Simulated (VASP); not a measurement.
A run of VASP 6.6.1 is set up as follows.

Contents of INCAR:

```
SYSTEM = Ga15N16
  PREC = Accurate
  ENCUT = 450
  EDIFF = 1E-5
  ISMEAR = 0
  SIGMA = 0.03
  LREAL = Auto
  LASPH = .TRUE.
  NELM = 120
  ALGO = Normal
  ISIF = 2
  LWAVE = .FALSE.
  LCHARG = .FALSE.
  ISPIN = 2
  MAGMOM = 0 0 0 0 0 0 0 0 0 0 0 0 0 0 0 0.1 0 0 0 0 0 0 0 0 0.1 0 0.1 0 0.1 0 0
  LORBIT = 11
  GGA = PS
  NBANDS = 162
  NELECT = 276.0
```

Contents of KPOINTS:

```
Automatic mesh
0
G
  3 3 2
  0 0 0
```

Contents of POSCAR:

```
Ga15N16
1.0
    6.3800000000      0.0000000000      0.0000000000
   -3.1900000000      5.5252420762      0.0000000000
    0.0000000000      0.0000000000     10.3780000000
Ga N
15 16
Direct
    0.3333333333      0.1666666667      0.5000000000
    0.3333333333      0.6666666667      0.0000000000
    0.3333333333      0.6666666667      0.5000000000
    0.8333333333      0.1666666667      0.0000000000
    0.8333333333      0.1666666667      0.5000000000
    0.8333333333      0.6666666667      0.0000000000
    0.8333333333      0.6666666667      0.5000000000
    0.1666666667      0.3333333333      0.2500000000
    0.1666666667      0.3333333333      0.7500000000
    0.1666666667      0.8333333333      0.2500000000
    0.1666666667      0.8333333333      0.7500000000
    0.6666666667      0.3333333333      0.2500000000
    0.6666666667      0.3333333333      0.7500000000
    0.6666666667      0.8333333333      0.2500000000
    0.6666666667      0.8333333333      0.7500000000
    0.3333333333      0.1666666667      0.1875000000
    0.3333333333      0.1666666667      0.6875000000
    0.3333333333      0.6666666667      0.1875000000
    0.3333333333      0.6666666667      0.6875000000
    0.8333333333      0.1666666667      0.1875000000
    0.8333333333      0.1666666667      0.6875000000
    0.8333333333      0.6666666667      0.1875000000
    0.8333333333      0.6666666667      0.6875000000
    0.1666666667      0.3333333333      0.4375000000
    0.1666666667      0.3333333333      0.9375000000
    0.1666666667      0.8333333333      0.4375000000
    0.1666666667      0.8333333333      0.9375000000
    0.6666666667      0.3333333333      0.4375000000
    0.6666666667      0.3333333333      0.9375000000
    0.6666666667      0.8333333333      0.4375000000
    0.6666666667      0.8333333333      0.9375000000
```

Potentials or basis: VASP PAW PBE potentials, release 64 (Ga_d, N).

Run with:

```sh
$ cat potpaw_PBE.64/Ga_d/POTCAR potpaw_PBE.64/N/POTCAR > POTCAR
$ mpirun -np 1 vasp_std > vasp.out
```

Task: Estimate the net moment.

Result: 0.35 μB per cell.

Task: Estimate the site moments.

Result: Ga -0.00, +0.00; N +0.21, -0.00, +0.00, +0.01, -0.01 μB.

Task: Estimate the band gap on the k mesh.

Result: None (metal or under the smearing width).

Forces in eV/Å, atoms in the order of the input:
```
Ga   0.000  0.000 -0.214
Ga  -0.122 -0.071 -0.190
Ga  -0.023 -0.013 -0.064
Ga   0.000  0.141 -0.190
Ga   0.000  0.027 -0.064
Ga   0.122 -0.071 -0.190
Ga   0.023 -0.013 -0.064
Ga   0.697 -0.402 -1.093
Ga   0.209 -0.121  0.879
Ga   0.000  0.804 -1.093
Ga   0.000  0.241  0.879
Ga  -0.697 -0.402 -1.093
Ga  -0.209 -0.121  0.879
Ga   0.000  0.000 -0.502
Ga   0.000  0.000  0.250
N    0.000  0.000  1.563
N    0.000  0.000 -0.389
N    0.018  0.010  0.442
N    0.121  0.070 -0.286
N    0.000 -0.021  0.442
N    0.000 -0.140 -0.286
N   -0.018  0.010  0.442
N   -0.121  0.070 -0.286
N   -0.126  0.073  0.430
N   -0.936  0.541 -0.429
N    0.000 -0.146  0.430
N    0.000 -1.081 -0.429
N    0.126  0.073  0.430
N    0.936  0.541 -0.429
N    0.000  0.000  0.195
N    0.000  0.000  0.033
```

Caveat: the k mesh is coarse (spacing up to 0.38 Å⁻¹), so the values aren't converged; the cell is charged against a uniform background, so pressure and absolute levels hang on convention; the PAW data sets were made with another functional, which shifts forces and pressure a little; the cell's inner coordinates are idealised or old, which leaves forces on the atoms.

The PBEsol single point behind this (31 atoms in its input) took 50 min of wall time on one MPI rank of Intel Xeon Platinum 8488C (Sapphire Rapids). The host was shared, so the time is rough.
